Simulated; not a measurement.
**CsPbF3 (Pm-3m): the band gap by level of theory**

All numbers come from an electronic-structure code. (Simulation; no magnetic order is allowed.)

The cell is a 5-atom cell of CsPbF3 started from a crystallographic database; cell and atoms were relaxed with r2SCAN. Space group Pm-3m (No. 221), cubic; a = 4.834 Å in the conventional setting, 22.60 Å³ an atom. Cs has 12 F at 3.42 Å; Pb has 6 F at 2.42 Å; F has 2 Pb at 2.42 Å and 4 Cs at 3.42 Å.

```
Cs Pb F
1.0
     4.83433    0.00000    0.00000
     0.00000    4.83433    0.00000
     0.00000    0.00000    4.83433
Cs Pb F
1 1 3
Direct
  0.50000 0.50000 0.50000
  0.00000 0.00000 0.00000
  0.50000 0.00000 0.00000
  0.00000 0.50000 0.00000
  0.00000 0.00000 0.50000
```

Relaxed lattice by functional, symmetry kept:

| functional | k mesh | a (Å) | volume (Å³/atom) |
| --- | --- | --- | --- |
| PBE | 6×6×6 | 4.905 | 23.61 |
| r2SCAN | 6×6×6 | 4.834 | 22.60 |
| PBEsol | 6×6×6 | 4.815 | 22.32 |
| LDA | 6×6×6 | 4.729 | 21.16 |

Gaps on the r2SCAN cell, each the least over its mesh and the special points:

| level | k mesh | gap (eV) | kind | edges | least direct gap (eV) |
| --- | --- | --- | --- | --- | --- |
| LDA | 6×6×6 | 2.63 | direct | R | 2.63 |
| PBE | 6×6×6 | 2.79 | direct | R | 2.79 |
| PBE+SOC | 6×6×6 | 1.69 | direct | R | 1.69 |
| r2SCAN | 6×6×6 | 3.19 | direct | R | 3.19 |
| HSE06 | 4×4×4 | 3.82 | direct | R | 3.82 |
| DDH-PBE0 | 4×4×4 | 5.11 | direct | R | 5.11 |
| PBE0 | 4×4×4 | 4.51 | direct | R | 4.51 |
| Hartree-Fock | 4×4×4 | 10.08 | direct | R | 10.08 |

PBE: smearing of 0.02 eV; the others have fixed occupations.
Wave cutoffs: 420 eV, 500 eV (r2SCAN).

HSE06 gives a direct gap of 3.82 eV at R. Spin-orbit coupling changes the PBE gap by -1.10 eV, to 1.69 eV.

r2SCAN covers 39 % of the step from PBE to HSE06. Spin-orbit coupling moves the least or the direct gap by up to 1.10 eV, so it has to be included where a tenth of an eV counts. All these functionals give a gap of the same kind, direct.

On the PBEsol cell (a = 4.815 Å), with PBEsol: One optical level at Γ is imaginary (57i cm⁻¹, printed negative). The program warns that the force constants, and all that is formed from them, aren't settled on this k mesh, so whether the cell is unstable needs a finer one. The clamped-ion dielectric constant comes out as 3.08 in all directions. Born charges, averaged over directions: Cs +1.32, Pb +3.29, F -1.54 e.

Only the levels marked +SOC include spin-orbit coupling.

The meshes of the hybrids are coarse, so their gaps aren't converged to the digits shown.

Cost: 14 timed runs behind this took 2.2 s to 2.7 min of wall time each (median 19 s), on 2 threads of AMD EPYC 7R13 (Zen 3), plus one NVIDIA H100 GPU for 5 of the runs. Of these: LDA single point (5 atoms), 2.2 s on 2 threads; r2SCAN single point (5 atoms), 4.5 s on 2 threads; PBEsol relaxation (5 atoms), 11 s on 2 threads; PBE relaxation (5 atoms), 12 s on 2 threads; PBEsol phonon run, 50 s on 2 threads; HSE06 single point (5 atoms), 86 s on one NVIDIA H100 GPU, with 2 threads. Each time covers all that its run computed. The hosts were shared, and the program was a development build.
